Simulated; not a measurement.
Crystal: TlCrSe2.

```
Tl Se Cr
1.0
     1.79447    1.03604    9.22341
    -1.79447    1.03604    9.22341
     0.00000   -2.07208    9.22341
Tl Se Cr
1 2 1
Direct
  0.50000 0.50000 0.50000
  0.61537 0.61537 0.61537
  0.38463 0.38463 0.38463
  0.00000 0.00000 0.00000
```

The cell comes from a database or a generator and needn't be the stable form of this composition.

```yaml
Program: an electronic-structure code
Task: single point
Functional: PBE
Potentials_or_basis: built-in PAW
Cutoff: "420 eV (not typed: the program's choice for these potentials)"
k_mesh: 9 × 9 × 9
Occupations: fermi-dirac, width 0.05 eV
Spin: collinear spin, ferromagnetic start
Starting_moments: "[0.0, 0.0, 0.0, 3.0] μB"
```

On this cell: pressure -0.3 GPa; largest force 0.035 eV/Å; net moment 2.58 μB per cell; site moments Tl +0.01; Se -0.14; Cr +2.63 μB; band gap on the k mesh none (metal or under the smearing width).

The same run follows on a disturbed copy (atoms moved at random, drawn with an rms of 0.05 Å):

```
Tl Se Cr
1.0
     1.79447    1.03604    9.22341
    -1.79447    1.03604    9.22341
     0.00000   -2.07208    9.22341
Tl Se Cr
1 2 1
Cartesian
  -0.0134 0.0483 13.8241
  0.0132 0.0764 17.0610
  0.0028 0.0639 10.6243
  -0.0054 -0.0201 0.0274
```

**Question.** What does the disturbed cell give?

**Answer.** The energy (extrapolated to zero smearing) moves by +8.0 meV/atom; pressure 0.5 GPa; largest force 0.582 eV/Å; net moment 2.57 μB per cell; site moments Tl +0.01; Se -0.13; Cr +2.56 μB; band gap on the k mesh none (metal or under the smearing width).

Forces on the atoms (eV/Å):
```
Tl  -0.001  0.002  0.026
Se  -0.050 -0.322 -0.186
Se  -0.020 -0.229  0.339
Cr   0.071  0.549 -0.179
```

Stress tensor (GPa, compression positive):
```
 0.27 -0.03  0.07
-0.03  0.39  0.22
 0.07  0.22  0.77
```

Caveats: a cell with one magnetic atom can't hold antiferromagnetic order, which such compounds often take.

Run times: of two timed runs behind this (PBE single point; inputs of 4 atoms), the shorter needed 28 s of wall time and the longer 3.5 min, on 2 threads of Arm Neoverse V1. Launch command: `dft run input.yaml --threads 2 --pin off --max-ram 5120MiB --backend cpu --events-out ev --progress --plain --runs-dir out`. The hosts were shared with other jobs. The program was a development build.
